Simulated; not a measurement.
# Defects and dopants in EuAl2Si2

Calculated with a plane-wave PAW code (scalar-relativistic, PAW set soft_2), not measured. The host crystal, relaxed (Kohn–Sham gap 0.00 eV):

```cif
data_structure
_symmetry_space_group_name_H-M 'P-3m1'
_symmetry_Int_Tables_number 164
_cell_length_a 4.1948
_cell_length_b 4.1948
_cell_length_c 7.0132
_cell_angle_alpha 90.000
_cell_angle_beta 90.000
_cell_angle_gamma 120.000
_cell_volume 106.87
loop_
_atom_site_label
_atom_site_type_symbol
_atom_site_symmetry_multiplicity
_atom_site_Wyckoff_symbol
_atom_site_fract_x
_atom_site_fract_y
_atom_site_fract_z
_atom_site_occupancy
Eu1 Eu 1 a 0.00000 0.00000 0.00000 1
Al1 Al 2 d 0.33333 0.66667 0.63378 1
Si1 Si 2 d 0.33333 0.66667 0.26512 1
```

Atoms are relaxed in small periodic supercells at the host's cell. Formation energies are those of the neutral defect, with atoms from and to the elements' standard states and no corrections; they are left out where an element with a U changes, an open 4f shell is known to end too high at times, atoms moved far or the cell holds a carrier in a band. Distances are those to the atoms of the nearest element, out to 1.25 times the shortest (mean and range); atoms of other elements can lie among them. They are left out where the atom moved off its site or the cell is too small to hold the shell. Moments under 0.05 μB aren't shown.

| defect | method | host atoms | formation energy (eV) | moment on the added atom (μB) | nearest element, host → defect (Å) | notes |
| --- | --- | --- | --- | --- | --- | --- |
| H interstitial | PBE | 20 | 0.68 | – | – | b |
| Gd on an Al site | PBE | 20 | 0.58 | 6.94 | 4 Si: 2.54 (2.52 to 2.59) → 2.71 (2.69 to 2.75) | a |
| Si vacancy | PBE | 20 | 1.76 | – | 4 Al: 2.54 (2.52 to 2.59) → 2.46 (2.43 to 2.48) | – |

Notes: a, Gd without a U keeps its half-filled shell, but its 4f levels lie too near the Fermi level; b, one start site alone, and another structure may lie lower.

Among the PBE rows the formation energy rises in the order Gd on an Al site (0.58), H interstitial (0.68), Si vacancy (1.76).

Caveats: 4f shell without a U, which puts 4f levels too near the Fermi level; one start alone; open f or d shells may hold a state above the lowest; small cells.

Wall time of the runs, where recorded: PBE cell relaxation (3 runs, 5 atoms), 14 to 27 s each; PBE single point (3 runs, 20 atoms), 15 to 29 s each; PBE relaxation (3 runs, 19 to 21 atoms), 2.2 to 14 min each. They ran on 8 threads of various Arm Neoverse processors. Launch command: `dft run input.yaml --threads 8 --pin off --max-ram 14336MiB --backend cpu --events-out ev --progress --plain --runs-dir out`. This isn't a like-for-like benchmark. The machines were shared with other jobs. The program was a development build.
